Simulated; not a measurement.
Working through a comparison of magnetic orders of GdSn₃, space group Pm-3m

With the Python package of the program (0.2.0).

Typed at the interpreter:
```pycon
>>> import dft as az
>>> import numpy as np
>>> def count_gap(report):
...     # lowest empty less highest filled band, counting bands; zero where they overlap
...     return max(report.get("gap_by_band_count_ev") or 0.0, 0.0)
...
>>> CELL = [
...     (9.34, 0.0, 0.0),
...     (0.0, 4.67, 0.0),
...     (0.0, 0.0, 4.67),
... ]
>>> ATOMS = [
...     ("Gd", (0.0, 0.0, 0.0)),
...     ("Sn", (0.0, 0.5, 0.5)),
...     ("Sn", (0.25, 0.0, 0.5)),
...     ("Sn", (0.25, 0.5, 0.0)),
...     ("Gd", (0.5, 0.0, 0.0)),
...     ("Sn", (0.5, 0.5, 0.5)),
...     ("Sn", (0.75, 0.0, 0.5)),
...     ("Sn", (0.75, 0.5, 0.0)),
... ]
>>> def ordered(moments):
...     crystal = az.Crystal(lattice=az.Lattice.of(CELL))
...     for (symbol, position), moment in zip(ATOMS, moments):
...         crystal = crystal.atom(symbol, position, moment=moment or None)
...     return crystal
...
>>> # starting moments in muB, one an atom
>>> orders = {
...     "FM": [8.4, 0, 0, 0, 8.4, 0, 0, 0],
...     "AFM": [8.4, 0, 0, 0, -8.4, 0, 0, 0],
... }
>>> rows = []
>>> for label, moments in orders.items():
...     model = (
...         ordered(moments).calculation()
...         .functional("pbesol")
...         .kpoints(3, 5, 5)
...         .occupations(az.OccupationsMethod.FERMI_DIRAC, width=0.1)
...         .spin("collinear")
...         .band_table()
...     )
...     r = model.run().report
...     rows.append((label, r["free_energy_ev"], r["magnetization_mub"], r["absolute_magnetization_mub"], max(abs(m) for m in r["site_moments_mub"]), count_gap(r)))
...     print(label, "site moments:", [round(m, 2) for m in r["site_moments_mub"]])
...
DeckWarning: basis.ecutwfc = 420 eV, auto-derived from the records' recommended cutoffs: set by Gd (normal level)
DeckWarning: where an SCF of this run starts from atoms to list the orders of its open shells, Gd (sites 0, 4, from 0) starts with 6.64 μB on its 4f shell and 0.64 μB on its 5d shell, in the place of the 8.40 μB that the deck gives it: its open shells can hold no more by Hund's first rule. To start from spheres of the given moment, type scf.initial_density.shell_occupations: []
FM site moments: [6.87, -0.02, -0.02, -0.02, 6.87, -0.02, -0.02, -0.02]
DeckWarning: where an SCF of this run starts from atoms to list the orders of its open shells, Gd (site 0, from 0) starts with 6.64 μB on its 4f shell and 0.64 μB on its 5d shell, in the place of the 8.40 μB that the deck gives it: its open shells can hold no more by Hund's first rule. To start from spheres of the given moment, type scf.initial_density.shell_occupations: []
DeckWarning: where an SCF of this run starts from atoms to list the orders of its open shells, Gd (site 4, from 0) starts with -6.64 μB on its 4f shell and -0.64 μB on its 5d shell, in the place of the -8.40 μB that the deck gives it: its open shells can hold no more by Hund's first rule. To start from spheres of the given moment, type scf.initial_density.shell_occupations: []
AFM site moments: [6.92, -0.03, -0.0, 0.0, -6.92, 0.03, 0.0, -0.0]
>>> # the same cell with no spin polarisation
>>> plain = ordered([0] * len(ATOMS)).calculation()
>>> plain = plain.functional("pbesol").kpoints(3, 5, 5)
>>> plain = plain.occupations(az.OccupationsMethod.FERMI_DIRAC, width=0.1)
>>> plain = plain.band_table()
>>> r = plain.run().report
>>> rows.append(("NM", r["free_energy_ev"], 0.0, 0.0, 0.0, count_gap(r)))
>>> lowest = min(row[1] for row in rows)
>>> rows = [(row[0], 1000 * (row[1] - lowest) / 2, *row[2:]) for row in sorted(rows, key=lambda row: row[1])]
>>> print("         order  meV/magnetic atom         net muB    absolute muB  largest site muB  gap by band count eV")
         order  meV/magnetic atom         net muB    absolute muB  largest site muB  gap by band count eV
>>> for row in rows:
...     print(f"{str(row[0]):>14s}  {row[1]:17.2f}  {row[2]:14.3f}  {row[3]:14.3f}  {row[4]:16.3f}  {row[5]:20.3f}")
...
           AFM               0.00           0.000          14.246             6.918                 0.000
            FM              11.93          13.670          14.026             6.872                 0.000
            NM            6606.17           0.000           0.000             0.000                 0.000
>>> print("lowest of these starts:", rows[0][0])
lowest of these starts: AFM
```

In order of energy: antiferro- or ferrimagnetic (+0.0 meV an atom, largest site moment 6.92 μB), ferromagnetic (+3.0 meV an atom, largest site moment 6.87 μB) and non-magnetic (+1651.5 meV an atom, largest site moment 0.00 μB). These are the states reached from the starts typed.

Notes:
- Open f shells: without a Hubbard U, without spin-orbit coupling; the state reached hangs on the start and needn't be the lowest.
- The mesh is modest for a metal, so energies can be off by several to tens of meV an atom and pressures by half a GPa or more; differences at equal mesh fare better.
- A gap by band count of zero or less means overlapping bands, a metal.
- The structure is a deposited one; some such entries were measured under pressure or heat, so a shift against it needn't be the functional's error alone.
- Levels are Kohn-Sham eigenvalues on this mesh, without spin-orbit coupling.
- Warnings are shown shortened and without file and line.
- Each row is the state reached from that start at the given structure, not necessarily the lowest of its order; other orders weren't tried.
- The whole script took 2.3 min on 1 thread of Arm Neoverse V1, on a shared host, peak memory 0.69 GiB.
